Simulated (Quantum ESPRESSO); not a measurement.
# GeSe (Pnma) in Quantum ESPRESSO: convergence with density cutoff

Aim: find how far density cutoff must go before the results for GeSe settle, at PBE. This setting moves, with any that are tied to it; all else stays.

All numbers are computed with Quantum ESPRESSO 7.5; they aren't measurements. Logs are shortened: lines on timing, memory, paths and dates and some standing lists are left out, and cuts for length are marked.

## 1. Starting point

Symmetry: Pnma, No. 62, orthorhombic system. The conventional cell has a = 10.790 Å, b = 3.820 Å, c = 4.380 Å, α = 90.00°, β = 90.00°, γ = 90.00°. Around Se (site symmetry m) lie 3 Ge at 2.54 to 2.58 Å. Ge (site symmetry m) is surrounded by 3 Se at 2.54 to 2.58 Å.

## 2. With density cutoff 220 Ry

Contents of pw.in:

```
&CONTROL
  calculation = 'scf'
  prefix = 'pwscf'
  outdir = './tmp'
  pseudo_dir = './pseudo'
  tprnfor = .true.
  tstress = .true.
  disk_io = 'nowf'
/
&SYSTEM
  ibrav = 0
  nat = 8
  ntyp = 2
  ecutwfc = 55
  ecutrho = 220
  nbnd = 52
  occupations = 'smearing'
  smearing = 'fd'
  degauss = 0.00367493
/
&ELECTRONS
  conv_thr = 1.6d-09
  electron_maxstep = 120
  mixing_beta = 0.5
/
ATOMIC_SPECIES
Se    78.9710 Se_pbe_v1.uspp.F.UPF
Ge    72.6300 ge_pbe_v1.4.uspp.F.UPF
CELL_PARAMETERS angstrom
  10.7900000000    0.0000000000    0.0000000000
   0.0000000000    3.8200000000    0.0000000000
   0.0000000000    0.0000000000    4.3800000000
ATOMIC_POSITIONS crystal
Se     0.1480000000    0.2500000000    0.5030000000
Se     0.6480000000    0.2500000000    0.9970000000
Se     0.3520000000    0.7500000000    0.0030000000
Se     0.8520000000    0.7500000000    0.4970000000
Ge     0.8790000000    0.2500000000    0.1060000000
Ge     0.3790000000    0.2500000000    0.3940000000
Ge     0.6210000000    0.7500000000    0.6060000000
Ge     0.1210000000    0.7500000000    0.8940000000
K_POINTS automatic
1 3 2 0 0 0
```

Potentials or basis: SSSP 1.3 efficiency PBE.

On the command line:

```sh
OMP_NUM_THREADS=1 pw.x -in pw.in > pw.out
```

pw.out:

```text
This program is part of the open-source Quantum ESPRESSO suite
     for quantum simulation of materials; please cite
[... 6 lines left out ...]
     using ibrav=0 with symmetry is DISCOURAGED, use correct ibrav instead

     G-vector sticks info
     --------------------
     sticks:   dense  smooth     PW     G-vecs:    dense   smooth      PW
     Sum        2575    2575    733                67049    67049   10105

     Using Slab Decomposition

     bravais-lattice index     =            0
     lattice parameter (alat)  =      20.3901  a.u.
     unit-cell volume          =    1218.3036 (a.u.)^3
     number of atoms/cell      =            8
     number of atomic types    =            2
     number of electrons       =        80.00
     number of Kohn-Sham states=           52
     kinetic-energy cutoff     =      55.0000  Ry
     charge density cutoff     =     220.0000  Ry
     scf convergence threshold =      1.6E-09
     mixing beta               =       0.5000
     number of iterations used =            8  plain     mixing
     Exchange-correlation=  SLA  PW   PBX  PBC
                           (   1   4   3   4   0   0   0)

     celldm(1)=  20.390145  celldm(2)=   0.000000  celldm(3)=   0.000000
     celldm(4)=   0.000000  celldm(5)=   0.000000  celldm(6)=   0.000000

     crystal axes: (cart. coord. in units of alat)
               a(1) = (   1.000000   0.000000   0.000000 )
               a(2) = (   0.000000   0.354032   0.000000 )
               a(3) = (   0.000000   0.000000   0.405931 )

     reciprocal axes: (cart. coord. in units 2 pi/alat)
               b(1) = (  1.000000  0.000000  0.000000 )
               b(2) = (  0.000000  2.824607  0.000000 )
               b(3) = (  0.000000  0.000000  2.463470 )

     PseudoPot. # 1 for Se read from file:
     Se_pbe_v1.uspp.F.UPF
     Pseudo is Ultrasoft + core correction, Zval =  6.0
     Generated by new atomic code, or converted to UPF format
     Using radial grid of  877 points,  6 beta functions with:
                l(1) =   0
                l(2) =   0
                l(3) =   1
                l(4) =   1
                l(5) =   2
                l(6) =   2
     Q(r) pseudized with  8 coefficients,  rinner =    1.300   1.300   1.300
                                                       1.300   1.300

     PseudoPot. # 2 for Ge read from file:
     ge_pbe_v1.4.uspp.F.UPF
     Pseudo is Ultrasoft + core correction, Zval = 14.0
     Generated by new atomic code, or converted to UPF format
     Using radial grid of  873 points,  6 beta functions with:
                l(1) =   0
                l(2) =   0
                l(3) =   1
                l(4) =   1
                l(5) =   2
                l(6) =   2
     Q(r) pseudized with  8 coefficients,  rinner =    1.400   1.400   1.400
                                                       1.400   1.400

     atomic species   valence    mass     pseudopotential
     Se                6.00    78.97100     Se( 1.00)
     Ge               14.00    72.63000     Ge( 1.00)

      8 Sym. Ops., with inversion, found ( 6 have fractional translation)

   Cartesian axes

     site n.     atom                  positions (alat units)
         1        Se     tau(   1) = (   0.1480000   0.0885079   0.2041835  )
         2        Se     tau(   2) = (   0.6480000   0.0885079   0.4047136  )
         3        Se     tau(   3) = (   0.3520000   0.2655236   0.0012178  )
         4        Se     tau(   4) = (   0.8520000   0.2655236   0.2017479  )
         5        Ge     tau(   5) = (   0.8790000   0.0885079   0.0430287  )
         6        Ge     tau(   6) = (   0.3790000   0.0885079   0.1599370  )
         7        Ge     tau(   7) = (   0.6210000   0.2655236   0.2459944  )
         8        Ge     tau(   8) = (   0.1210000   0.2655236   0.3629027  )

     number of k points=     4  Fermi-Dirac smearing, width (Ry)=  0.0037
                       cart. coord. in units 2pi/alat
        k(    1) = (   0.0000000   0.0000000   0.0000000), wk =   0.3333333
        k(    2) = (   0.0000000   0.0000000  -1.2317352), wk =   0.3333333
        k(    3) = (   0.0000000   0.9415358   0.0000000), wk =   0.6666667
        k(    4) = (   0.0000000   0.9415358  -1.2317352), wk =   0.6666667

     Dense  grid:    67049 G-vectors     FFT dimensions: ( 100,  36,  40)

     Check: negative core charge=   -0.000001

     Initial potential from superposition of free atoms

     starting charge      79.9962, renormalised to      80.0000
     Starting wfcs are   52 randomized atomic wfcs

     Self-consistent Calculation

     iteration #  1     ecut=    55.00 Ry     beta= 0.50
     Davidson diagonalization with overlap
     ethr =  1.00E-02,  avg # of iterations =  2.8

     Threshold (ethr) on eigenvalues was too large:
     Diagonalizing with lowered threshold

     Davidson diagonalization with overlap
     ethr =  1.56E-04,  avg # of iterations =  4.0

     total energy              =   -1029.06655216 Ry
     estimated scf accuracy    <       0.12245831 Ry
[... 50 lines left out ...]
     iteration #  9     ecut=    55.00 Ry     beta= 0.50
     Davidson diagonalization with overlap
     ethr =  1.01E-11,  avg # of iterations =  3.5

     End of self-consistent calculation

          k = 0.0000 0.0000 0.0000 (  8351 PWs)   bands (ev):

   -17.0351 -17.0321 -17.0300 -17.0295 -17.0284 -17.0281 -17.0280 -17.0266
   -17.0114 -17.0102 -17.0050 -17.0049 -17.0011 -16.9983 -16.9864 -16.9846
   -16.9843 -16.9832 -16.9816 -16.9813  -7.0472  -6.6591  -5.5701  -4.9428
    -0.6596   0.0538   1.5708   2.1875   2.2024   3.6593   3.8396   4.0377
     4.1757   4.6440   5.5408   5.6971   6.2631   6.4520   6.7624   7.4963
     8.1918  10.2300  10.3295  10.3450  10.6267  11.0409  11.0449  11.8384
    12.4680  12.9554  13.2980  13.6505

          k = 0.0000 0.0000-1.2317 (  8432 PWs)   bands (ev):

   -17.0320 -17.0320 -17.0304 -17.0304 -17.0298 -17.0298 -17.0279 -17.0279
   -17.0068 -17.0068 -17.0054 -17.0054 -16.9998 -16.9998 -16.9854 -16.9854
   -16.9831 -16.9831 -16.9828 -16.9828  -6.0395  -6.0395  -5.6925  -5.6925
    -1.3030  -1.3030  -0.0242  -0.0242   3.5607   3.5607   5.3759   5.3759
     5.7089   5.7089   6.1901   6.1901   6.5649   6.5649   7.1797   7.1797
     8.9141   8.9141   9.6460   9.6460   9.6523   9.6523  10.1362  10.1362
    10.9461  10.9461  13.6126  13.6126

          k = 0.0000 0.9415 0.0000 (  8391 PWs)   bands (ev):

   -17.0338 -17.0330 -17.0325 -17.0321 -17.0267 -17.0248 -17.0241 -17.0240
   -17.0102 -17.0093 -17.0077 -17.0065 -16.9990 -16.9967 -16.9912 -16.9904
   -16.9822 -16.9804 -16.9798 -16.9787  -6.2720  -5.9690  -5.2371  -4.9812
    -1.3164  -0.7105  -0.0608   0.5005   2.8606   3.9010   4.2450   4.5968
     4.6113   4.6655   5.4581   5.8858   5.9750   6.3791   6.7149   6.8496
     8.3508   8.9058   9.0502   9.4705   9.5411  10.1044  10.1136  11.0687
    11.4383  11.9395  11.9853  13.1382

          k = 0.0000 0.9415-1.2317 (  8370 PWs)   bands (ev):

   -17.0355 -17.0355 -17.0335 -17.0335 -17.0256 -17.0256 -17.0242 -17.0242
   -17.0081 -17.0081 -17.0059 -17.0059 -16.9977 -16.9977 -16.9904 -16.9904
   -16.9818 -16.9818 -16.9790 -16.9790  -5.5210  -5.5210  -5.3039  -5.3039
    -0.7788  -0.7788  -0.0080  -0.0080   2.4042   2.4042   2.9984   2.9984
     3.9374   3.9374   4.8549   4.8549   5.3320   5.3320   6.4522   6.4522
     9.6972   9.6972  11.4626  11.4626  12.0964  12.0964  12.4963  12.4963
    12.7202  12.7202  13.8556  13.8557

     the Fermi energy is     7.8421 ev

!    total energy              =   -1029.09337889 Ry
     estimated scf accuracy    <          2.4E-10 Ry
     smearing contrib. (-TS)   =      -0.00001970 Ry
     internal energy E=F+TS    =   -1029.09335919 Ry

     The total energy is F=E-TS. E is the sum of the following terms:
     one-electron contribution =    -560.04094227 Ry
     hartree contribution      =     344.19408711 Ry
     xc contribution           =    -351.84680819 Ry
     ewald contribution        =    -461.39969584 Ry

     convergence has been achieved in   9 iterations

     Forces acting on atoms (cartesian axes, Ry/au):

     atom    1 type  1   force =     0.00035099    0.00000000    0.01019937
     atom    2 type  1   force =     0.00035099    0.00000000   -0.01019937
     atom    3 type  1   force =    -0.00035099    0.00000000    0.01019937
     atom    4 type  1   force =    -0.00035099   -0.00000000   -0.01019937
     atom    5 type  2   force =    -0.00757965    0.00000000    0.00678000
     atom    6 type  2   force =    -0.00757965   -0.00000000   -0.00678000
     atom    7 type  2   force =     0.00757965   -0.00000000    0.00678000
     atom    8 type  2   force =     0.00757965    0.00000000   -0.00678000

     Total force =     0.028815     Total SCF correction =     0.000055

     Computing stress (Cartesian axis) and pressure

          total   stress  (Ry/bohr**3)                   (kbar)     P=       38.82
   0.00019039   0.00000000   0.00000000           28.01        0.00        0.00
   0.00000000   0.00038124   0.00000000            0.00       56.08        0.00
   0.00000000   0.00000000   0.00022009            0.00        0.00       32.38

=------------------------------------------------------------------------------=
   JOB DONE.
=------------------------------------------------------------------------------=
```

It took 54 s on 1 thread of Arm Neoverse V1, shared host; peak memory 0.31 GiB.

Results:

```
Free energy            : -14001.5287 eV
Pressure               : 3.9 GPa
Largest force          : 0.262 eV/Å
Band gap on the k mesh : 0.70 eV, direct
```

## 3. With density cutoff 275 Ry

pw.in, as its differences from that of step 2:

```diff
@@ -14,3 +14,3 @@
   ecutwfc = 55
-  ecutrho = 220
+  ecutrho = 275
   nbnd = 52
```

Potentials or basis: SSSP 1.3 efficiency PBE.

On the command line:

```sh
OMP_NUM_THREADS=1 pw.x -in pw.in > pw.out
```

Wall time 59 s (1 thread of Arm Neoverse V1, shared host); peak memory 0.4 GiB.

Results:

| Item | Value |
| --- | --- |
| Free energy | -14001.5287 eV |
| Pressure | 3.9 GPa |
| Largest force | 0.263 eV/Å |
| Band gap on the k mesh | 0.70 eV, direct |

## 4. With density cutoff 330 Ry

pw.in, as its differences from that of step 3:

```diff
@@ -14,3 +14,3 @@
   ecutwfc = 55
-  ecutrho = 275
+  ecutrho = 330
   nbnd = 52
```

On the command line:

```sh
OMP_NUM_THREADS=1 pw.x -in pw.in > pw.out
```

It took 65 s on 1 thread of Arm Neoverse V1, shared host; peak memory 0.51 GiB.

What came out:

```
Free energy            : -14001.5292 eV
Pressure               : 3.9 GPa
Largest force          : 0.263 eV/Å
Band gap on the k mesh : 0.70 eV, direct
```

## 5. With density cutoff 385 Ry

pw.in, as its differences from that of step 4:

```diff
@@ -14,3 +14,3 @@
   ecutwfc = 55
-  ecutrho = 330
+  ecutrho = 385
   nbnd = 52
```

On the command line:

```sh
OMP_NUM_THREADS=1 pw.x -in pw.in > pw.out
```

Wall time 71 s (1 thread of Arm Neoverse V1, shared host); peak memory 0.62 GiB.

What came out:

```
Free energy            : -14001.5291 eV
Pressure               : 3.9 GPa
Largest force          : 0.263 eV/Å
Band gap on the k mesh : 0.70 eV, direct
```

## 6. With density cutoff 440 Ry

pw.in, as its differences from that of step 5:

```diff
@@ -14,3 +14,3 @@
   ecutwfc = 55
-  ecutrho = 385
+  ecutrho = 440
   nbnd = 52
```

Potentials or basis: SSSP 1.3 efficiency PBE.

On the command line:

```sh
OMP_NUM_THREADS=1 pw.x -in pw.in > pw.out
```

Run time: 80 s. Hardware: 1 thread of Arm Neoverse V1, shared host; peak memory 0.71 GiB.

Results (log left out):

* Free energy: -14001.5292 eV
* Pressure: 3.9 GPa
* Largest force: 0.263 eV/Å
* Band gap on the k mesh: 0.70 eV, direct

## 7. With density cutoff 550 Ry

pw.in, as its differences from that of step 6:

```diff
@@ -14,3 +14,3 @@
   ecutwfc = 55
-  ecutrho = 440
+  ecutrho = 550
   nbnd = 52
```

On the command line:

```sh
OMP_NUM_THREADS=1 pw.x -in pw.in > pw.out
```

It took 94 s on 1 thread of Arm Neoverse V1, shared host; peak memory 0.98 GiB.

Results (log left out):

| Property | Result |
| --- | --- |
| Free energy | -14001.5290 eV |
| Pressure | 3.9 GPa |
| Largest force | 0.263 eV/Å |
| Band gap on the k mesh | 0.70 eV, direct |

## 8. With density cutoff 660 Ry

pw.in, as its differences from that of step 7:

```diff
@@ -14,3 +14,3 @@
   ecutwfc = 55
-  ecutrho = 550
+  ecutrho = 660
   nbnd = 52
```

On the command line:

```sh
OMP_NUM_THREADS=1 pw.x -in pw.in > pw.out
```

It took 1.9 min on 1 thread of Arm Neoverse V1, shared host; peak memory 1.2 GiB.

Results (log left out):

- Free energy: -14001.5290 eV
- Pressure: 3.9 GPa
- Largest force: 0.263 eV/Å
- Band gap on the k mesh: 0.70 eV, direct

## 9. With density cutoff 880 Ry

pw.in, as its differences from that of step 8:

```diff
@@ -14,3 +14,3 @@
   ecutwfc = 55
-  ecutrho = 660
+  ecutrho = 880
   nbnd = 52
```

Potentials or basis: SSSP 1.3 efficiency PBE.

On the command line:

```sh
OMP_NUM_THREADS=1 pw.x -in pw.in > pw.out
```

Wall time 2.5 min (1 thread of Arm Neoverse V1, shared host); peak memory 1.9 GiB.

Results (log left out):

```
Free energy            : -14001.5290 eV
Pressure               : 3.9 GPa
Largest force          : 0.263 eV/Å
Band gap on the k mesh : 0.70 eV, direct
```

## 10. Summary

```tsv
density cutoff	energy less the tightest run, at zero smearing (meV/atom)	SCF cycles	CPU time (s)	peak memory (GiB)
220 Ry	0.04	9	54	0.31
275 Ry	0.03	9	59	0.4
330 Ry	-0.03	9	65	0.51
385 Ry	-0.02	9	71	0.62
440 Ry	-0.03	9	80	0.71
550 Ry	0.00	9	94	0.98
660 Ry	0.00	9	110	1.2
880 Ry	0.00	9	150	1.9
```

Against the tightest run, the energy stays within 1 meV/atom from 220 Ry on. The tightest run that finished is the yardstick and may itself not be fully converged.

Caveats: all runs use coarse meshes; an odd mesh through Γ misses points on the zone boundary, where band edges often lie.
